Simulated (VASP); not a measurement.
# Settings for BN: Born charge from the Berry-phase polarisation

BN, F-43m (no. 216), 2 atoms in the cell. PBE, Born charge from Berry-phase polarisation; PAW potentials N, B (PBE set). VASP 6.6.1.

Wanted: Born charge by displacement within 0.02 e.

Geometry: relaxed with this functional.

The series start from k mesh: 10x10x10; Displacement (Å): 0.02; Plane-wave cutoff (eV): 520; SCF threshold (eV): 1e-7; Precision mode: Accurate. Each series keeps the choices made before it, and each single choice may use up half of a tolerance. Times cover all steps of a run.

## k mesh

| k mesh | Born charge by displacement (e) | Time (s) |
|---|---|---|
| 4x4x4 | -1.961 | 4.2 |
| 6x6x6 | -1.935 | 8.8 |
| 8x8x8 | -1.925 | 17 |
| 10x10x10 | -1.921 | 31 |
| 12x12x12 | -1.918 | 50 |
| 14x14x14 (reference) | -1.917 | 79 |

Chosen: 8x8x8, the loosest value from which every tighter one stays within half of the tolerance.

## Displacement (Å)

| Displacement (Å) | Born charge by displacement (e) | Time (s) |
|---|---|---|
| 0.02 | -1.925 | 17 |
| 0.005 | -1.924 | 17 |
| 0.05 | -1.931 | 18 |
| 0.1 | -1.949 | 17 |

Chosen: 0.02; no other choice that stays within half of the tolerance saves 30 % of the time.

## Plane-wave cutoff (eV)

| Plane-wave cutoff (eV) | Born charge by displacement (e) | Time (s) |
|---|---|---|
| 320 | -1.921 | 9.6 |
| 400 | -1.924 | 13 |
| 460 | -1.925 | 14 |
| 520 | -1.925 | 17 |
| 640 (reference) | -1.925 | 26 |

Chosen: 320.

## SCF threshold (eV)

| SCF threshold (eV) | Born charge by displacement (e) | Time (s) |
|---|---|---|
| 1e-6 | -1.921 | 9.3 |
| 1e-7 | -1.921 | 9.6 |
| 1e-8 (reference) | -1.921 | 10 |

Chosen: 1e-6.

## Precision mode

| Precision mode | Born charge by displacement (e) | Time (s) |
|---|---|---|
| Accurate | -1.921 | 9.3 |
| Normal | -1.921 | 5.9 |
| Single | -1.921 | 9.5 |

Chosen: Accurate; Normal would be accurate enough too and is faster here.

## All choices together

| Input | Born charge by displacement (e) | Time (s) |
|---|---|---|
| program defaults, k mesh 8x8x8 (naive) | no result | 3.9 |
| chosen settings | -1.921 | 9.3 |
| reference settings throughout | -1.917 | 126 |

The tolerance is met.

## The input

INCAR:
```
PREC     = Accurate       # precision mode
ENCUT    = 320            # plane-wave cutoff, eV
EDIFF    = 1E-6           # SCF threshold, eV
ISMEAR   = 0              # smearing method
SIGMA    = 0.02           # smearing width, eV
LREAL    = F              # projectors in reciprocal space
LASPH    = T              # aspherical terms in the spheres
ALGO     = Normal         # electronic algorithm
NELM     = 120            # most SCF steps
LWAVE    = F              # write WAVECAR
LCHARG   = F              # write CHGCAR
GGA      = PE             # functional
LCALCPOL = T            
DIPOL    = 0.127 0.213 0.319
KPAR     = 1             
```

KPOINTS:
```
Automatic mesh
0
Gamma
  8 8 8
  0 0 0
```

POSCAR.step1:
```
BN
 1.0000000000000000
     0.0000000000000000    1.8123932634782964    1.8123932634782964
     1.8123932634782964    0.0000000000000000    1.8123932634782964
     1.8123932634782964    1.8123932634782964    0.0000000000000000
 N   B
   1   1
Direct
  0.2444824336960907  0.2444824336960907  0.2555175663039093
  0.0000000000000000  0.0000000000000000 -0.0000000000000000
```

POSCAR.step2:
```
BN
 1.0000000000000000
     0.0000000000000000    1.8123932634782964    1.8123932634782964
     1.8123932634782964    0.0000000000000000    1.8123932634782964
     1.8123932634782964    1.8123932634782964    0.0000000000000000
 N   B
   1   1
Direct
  0.2555175663039093  0.2555175663039093  0.2444824336960907
  0.0000000000000000  0.0000000000000000 -0.0000000000000000
```

Commands (each step's output is kept before the next begins):
```
cat potpaw_PBE.64/N/POTCAR potpaw_PBE.64/B/POTCAR > POTCAR
cp POSCAR.step1 POSCAR
mpirun -np 2 vasp_std > vasp.out
rm WAVECAR CHG
cp POSCAR.step2 POSCAR
mpirun -np 2 vasp_std > vasp.out
```

Limits: the cell was relaxed beforehand at a higher cutoff and on a dense mesh; whether these settings would do for relaxing it wasn't tried.

The chosen input took VASP 6.6.1 9.3 s on 2 cores (AMD EPYC 7R13 (Zen 3)), a shared host.

## An input that fails: a move of 0.00002 Å

It runs to its end, but against the unchanged starting input it is off by 0.079 e in the Born charge by displacement.

Displacement (Å): 0.02 becomes 2e-5.

Changes against the starting input:
```
(POSCAR.step1)
-  0.2444824336960907  0.2444824336960907  0.2555175663039093
+  0.2499944824336961  0.2499944824336961  0.2500055175663039
(POSCAR.step2)
-  0.2555175663039093  0.2555175663039093  0.2444824336960907
+  0.2500055175663039  0.2500055175663039  0.2499944824336961
```
